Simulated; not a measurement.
The system is ZrSiS.

```
Zr S Si
1.0
     3.54400    0.00000    0.00000
     0.00000    3.54400    0.00000
     0.00000    0.00000    8.05500
Zr S Si
2 2 2
Cartesian
  1.7720 0.0000 5.8600
  0.0000 1.7720 2.1950
  1.7720 0.0000 3.0448
  0.0000 1.7720 5.0102
  1.7720 1.7720 0.0000
  0.0000 0.0000 0.0000
```

| Quantity | Value |
| --- | --- |
| Program | unnamed code |
| Task | relaxation of cell and atoms |
| Functional | RPBE |
| Dispersion | D4 |
| Potentials or basis | built-in PAW |
| Cutoff | 420 eV (not typed: the program's choice for these potentials) |
| k mesh | 8 × 8 × 4 |
| Occupations | fermi-dirac, width 0.05 eV |
| Spin | no spin polarisation |

At the start: volume 16.86 Å³/atom.

Question: Where does the relaxation end?

Answer: It ends after 5 steps and the volume is 16.54 Å³/atom (-1.9 %); space group P4/nmm (No. 129, to 0.05 Å).

The path:
```csv
step,energy change (eV),largest force (eV/Å),volume (Å³)
1,0.0000,0.3477,101.17
2,-0.0235,0.0768,99.22
3,-0.0240,0.0132,99.33
4,-0.0240,0.0070,99.27
5,-0.0238,0.0070,99.27
```

Final structure:
```
CELL_PARAMETERS angstrom
3.51682 0.00000 0.00000
0.00000 3.51682 0.00000
0.00000 0.00000 8.02632
ATOMIC_POSITIONS crystal
Zr 0.50000 0.00000 0.72999
Zr 0.00000 0.50000 0.27001
S 0.50000 0.00000 0.37867
S 0.00000 0.50000 0.62133
Si 0.50000 0.50000 0.00000
Si 0.00000 0.00000 0.00000
```

Caveat: the plane-wave basis is chosen anew once the cell has moved, so the energies of steps on either side of that aren't comparable; the PAW data sets come from PBE, with cores solved anew for the run's functional, which leaves a small shift of forces and pressure.

The RPBE+D4 cell relaxation behind this (6 atoms in its input) took 18 s of wall time on 2 threads of Intel Xeon Platinum 8488C (Sapphire Rapids), with a peak memory of 0.49 GiB. The command was `dft run input.yaml --threads 2 --pin off --max-ram 5632MiB --backend cpu --events-out ev --progress --plain --runs-dir out`. The host was shared, so the time is rough. The program was a development build.
